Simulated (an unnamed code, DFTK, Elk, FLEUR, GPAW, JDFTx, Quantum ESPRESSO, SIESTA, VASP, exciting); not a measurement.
## One calculation of BN, 12 ways

```
CELL_PARAMETERS angstrom
0.00000 1.81300 1.81300
1.81300 0.00000 1.81300
1.81300 1.81300 0.00000
ATOMIC_POSITIONS crystal
N 0.25000 0.25000 0.25000
B 0.00000 0.00000 0.00000
```

The cell is a database's computed one, not the measured one.

Alike in all runs: task equation of state; functional PBE; k mesh 13 × 13 × 13; occupations fermi-dirac, width 0.05 eV; no spin polarisation; no spin-orbit coupling.

```json
{"program and potentials": "unnamed code, all-electron LAPW, scalar-relativistic", "plane-wave cutoff (eV)": "-", "notes": "-", "equilibrium volume (Å³/atom)": "5.95", "bulk modulus (GPa)": "371.9"}
{"program and potentials": "JDFTx, PseudoDojo-SR-PBE-0.5-standard", "plane-wave cutoff (eV)": "1143", "notes": "-", "equilibrium volume (Å³/atom)": "5.95", "bulk modulus (GPa)": "371.2"}
{"program and potentials": "unnamed code, unnamed-code PAW (earlier soft set)", "plane-wave cutoff (eV)": "420", "notes": "-", "equilibrium volume (Å³/atom)": "5.95", "bulk modulus (GPa)": "371.0"}
{"program and potentials": "Quantum ESPRESSO, SSSP 1.3 efficiency PBE", "plane-wave cutoff (eV)": "816", "notes": "-", "equilibrium volume (Å³/atom)": "5.94", "bulk modulus (GPa)": "371.5"}
{"program and potentials": "Elk, all-electron APW+lo, large basis", "plane-wave cutoff (eV)": "-", "notes": "-", "equilibrium volume (Å³/atom)": "5.95", "bulk modulus (GPa)": "372.1"}
{"program and potentials": "VASP, PBE PAW files B, N, 520 eV", "plane-wave cutoff (eV)": "520", "notes": "-", "equilibrium volume (Å³/atom)": "5.96", "bulk modulus (GPa)": "372.6"}
{"program and potentials": "FLEUR, all-electron, FLAPW", "plane-wave cutoff (eV)": "-", "notes": "-", "equilibrium volume (Å³/atom)": "5.95", "bulk modulus (GPa)": "370.9"}
{"program and potentials": "JDFTx, PseudoDojo-SR-PBE-0.5-standard with smoothed tails", "plane-wave cutoff (eV)": "1143", "notes": "-", "equilibrium volume (Å³/atom)": "5.95", "bulk modulus (GPa)": "371.2"}
{"program and potentials": "SIESTA, files PseudoDojo sr-pbe-0.4.1-standard, DZP (energy shift 0.002 Ry)", "plane-wave cutoff (eV)": "-", "notes": "atomic basis", "equilibrium volume (Å³/atom)": "6.01", "bulk modulus (GPa)": "374.8"}
{"program and potentials": "GPAW, GPAW PAW data sets (gpaw-data 1.2.1)", "plane-wave cutoff (eV)": "800", "notes": "-", "equilibrium volume (Å³/atom)": "5.96", "bulk modulus (GPa)": "371.5"}
{"program and potentials": "exciting, all-electron LAPW+lo, shipped species files, valence relativity iora*", "plane-wave cutoff (eV)": "-", "notes": "-", "equilibrium volume (Å³/atom)": "5.95", "bulk modulus (GPa)": "371.3"}
{"program and potentials": "DFTK, PseudoDojo SR PBE 0.4.1 standard (PBE)", "plane-wave cutoff (eV)": "1143", "notes": "-", "equilibrium volume (Å³/atom)": "5.95", "bulk modulus (GPa)": "371.2"}
```

The equilibrium volume spans 5.94 (Quantum ESPRESSO, SSSP 1.3 efficiency PBE) to 6.01 Å³/atom (SIESTA, files PseudoDojo sr-pbe-0.4.1-standard, DZP (energy shift 0.002 Ry)), with all-electron results at 5.95. The bulk modulus spans 370.9 (FLEUR, all-electron, FLAPW) to 374.8 GPa (SIESTA, files PseudoDojo sr-pbe-0.4.1-standard, DZP (energy shift 0.002 Ry)), with all-electron results at 370.9 to 372.1. Rows in atomic bases carry the error of their basis and grid, which can be large.

The functional is the same throughout but for its coding, so the spread measures potentials, basis and numerics; runs on potential files found faulty are left out.

Zincblende BN comes out as a dense, very stiff solid in every run, and outside the SIESTA row the volumes differ by no more than the step from 5.94 to 5.96 Å³/atom. The stiffness comes from a three-dimensional network of short, polar sp³ bonds. Neither atom has a p shell in its core, so the 2p orbitals are compact and overlap strongly, and both stretching and bending the bonds cost much energy.

SIESTA gives both the largest volume and the highest bulk modulus, whereas expansion of a given solid normally softens it. DFTK, with the same generation of PseudoDojo potentials in plane waves, gives 5.95 Å³/atom and 371.2 GPa, which points to the limited atomic basis rather than the potentials. Probably the orbitals adapt too little as the cell is strained, which shifts the minimum and raises the curvature together.

The close agreement elsewhere doesn't establish the accuracy of PBE itself, which commonly makes such covalent solids slightly too large and too soft.

Wall-clock times with 2 atoms in the input: PBE equation of state in the unnamed code (2 runs), 6.6 to 81 s each on one thread. The hosts were shared, so the times are rough. The unnamed code was a development build. The version of Quantum ESPRESSO was 7.5.
